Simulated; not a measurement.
MgTl:

```xyz
2
Lattice="3.6280 0.0000 0.0000 0.0000 3.6280 0.0000 0.0000 0.0000 3.6280" Properties=species:S:1:pos:R:3 pbc="T T T"
Tl    1.8140    1.8140    1.8140
Mg    0.0000    0.0000    0.0000
```

Base run:

```yaml
Program: an electronic-structure code
Functional: r2SCAN
Potentials_or_basis: all-electron LAPW, scalar-relativistic
Cutoff: 157 eV (chosen from the basis error)
Basis_error_allowed: 0.001 eV/atom
k_mesh: 7 × 7 × 7
Occupations: fermi-dirac, width 0.05 eV
Spin: no spin polarisation
```

Its results: pressure -0.4 GPa.

Q: The run is repeated on the same cell with these changes: functional from r2SCAN to PBEsol. What comes out?

A: Pressure -0.9 GPa.

Of two timed runs behind this (inputs of 2 atoms), the shorter needed 7.9 s of wall time and the longer 9 s, on one thread of Arm Neoverse V1. The hosts were shared with other jobs. The program was a development build.
